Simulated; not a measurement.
Cell and atoms are relaxed with the symmetry kept. Start:

```
Y Mg
1.0
     3.78900    0.00000    0.00000
     0.00000    3.78900    0.00000
     0.00000    0.00000    3.78900
Y Mg
1 1
Direct
  0.50000 0.50000 0.50000
  0.00000 0.00000 0.00000
```

The calculation used DFT PBE, scalar-relativistic, plane waves, PAW.

Plane waves to 420 eV, a k mesh through Γ of 12×12×12 on the computed 2-atom cell and Gaussian smearing (0.10 eV); no spin polarisation.

Problem. What does it relax to?

Solution. The volume rises by 0.31 Å³/atom to 27.50 Å³/atom, and the energy falls by 0.5 meV/atom. Final structure:
```cif
data_structure
_symmetry_space_group_name_H-M 'P 1'
_symmetry_Int_Tables_number 1
_cell_length_a 3.8031
_cell_length_b 3.8031
_cell_length_c 3.8031
_cell_angle_alpha 90.000
_cell_angle_beta 90.000
_cell_angle_gamma 90.000
_cell_volume 55.01
loop_
_atom_site_label
_atom_site_type_symbol
_atom_site_fract_x
_atom_site_fract_y
_atom_site_fract_z
_atom_site_occupancy
Y1 Y 0.50000 0.50000 0.50000 1
Mg1 Mg 0.00000 0.00000 0.00000 1
```

Course of the relaxation (steps run on the plane waves of an earlier cell, and the basis is chosen afresh near the end, so energy and pressure can step there; trial steps that raised the energy were taken back; energies are free energies):

```
step E − E_final (meV/atom) P (GPa) V (Å³/atom)
   1                     0.5     0.48        27.20
   2                     0.0     0.00        27.50
   3                     0.0     0.00        27.50
```

A run of the PBE cell relaxation behind this (2 atoms in its input) took 12 s (wall time) on one thread of Arm Neoverse V1. Command: `dft run input.yaml --threads 1 --pin off --max-ram 2560MiB --backend cpu --events-out ev --progress --plain --runs-dir out`. The host was shared with other jobs. The program was a development build.
